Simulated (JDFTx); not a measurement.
Runs of JDFTx 1.7.0 (patched build) on NbC (Niobocarbide). The structure is cubic, space group Fm-3m (No. 225). The conventional cell has a = 4.469 Å, b = 4.469 Å, c = 4.469 Å, α = 90.00°, β = 90.00°, γ = 90.00°. Nb (site symmetry m-3m) is surrounded by 6 C at 2.23 Å. C (site symmetry m-3m) is surrounded by 6 Nb at 2.23 Å. 

| task | level | potentials or basis | cell | smearing | max SCF steps | SCF threshold on the energy | solver of the electrons | further solve for the empty bands | band ratio of the Davidson solver | gap on the mesh (eV) | pressure (GPa) |
| --- | --- | --- | --- | --- | --- | --- | --- | --- | --- | --- | --- |
| relaxation of cell and atoms | PBE+D2 | PseudoDojo-SR-PBE-0.5-standard | relaxed | fermi-dirac 0.05 eV | 100 | 1e-09 Ha | scf | no | - | none | 0.0 |
| single point | LDA | PseudoDojo-SR-LDA-0.4.1-standard with smoothed tails | as given | fermi-dirac 0.05 eV | 100 | 1e-09 Ha | scf | yes | - | none | -8.7 |
| single point | RPBE | PseudoDojo-SR-PBE-0.5-standard with smoothed tails | as given | fermi-dirac 0.05 eV | 100 | 1e-09 Ha | scf | yes | - | none | (a) |
| single point | PBE | PseudoDojo-SR-PBE-0.5-standard with smoothed tails | as given | gaussian 0.011 eV | 100 | 1e-09 Ha | scf | yes | - | none | 3.3 |
| single point | revPBE | PseudoDojo-SR-PBE-0.5-standard with smoothed tails | as given | fermi-dirac 0.05 eV | 100 | 1e-09 Ha | scf | yes | - | none | 5.5 |
| single point | PBE | PseudoDojo-SR-PBE-0.5-standard with smoothed tails | as given | fermi-dirac 0.05 eV | 100 | 1e-09 Ha | scf | yes | - | none | 3.3 |

Alike in all rows: no spin polarisation; k mesh 10 × 10 × 10; cutoff (eV) 1116.

**Question.** Fill in the values left out.

**Answer.** (a) 6.3.

Caveats: the potentials were made for another functional, which shifts forces and pressure (some runs); pairwise dispersion overbinds metals, which lowers pressure and volume (some runs).

A k mesh can miss the band edges, and the runs leave out spin-orbit coupling on Nb.

A gap of «none» marks a metal or a gap under the smearing width.

Wall-clock times with 2 atoms in the input: LDA single point, 43 s; PBE single point (2 runs), 42 to 45 s each; revPBE single point, 44 s; RPBE single point, 44 s; PBE+D2 cell relaxation, 2.2 min. They ran on one thread of Arm Neoverse V1 or Arm Neoverse V2. Launch command: `jdftx -c 1 -i NbC.in -o NbC.out`. This isn't a like-for-like benchmark. The hosts were shared with other jobs.
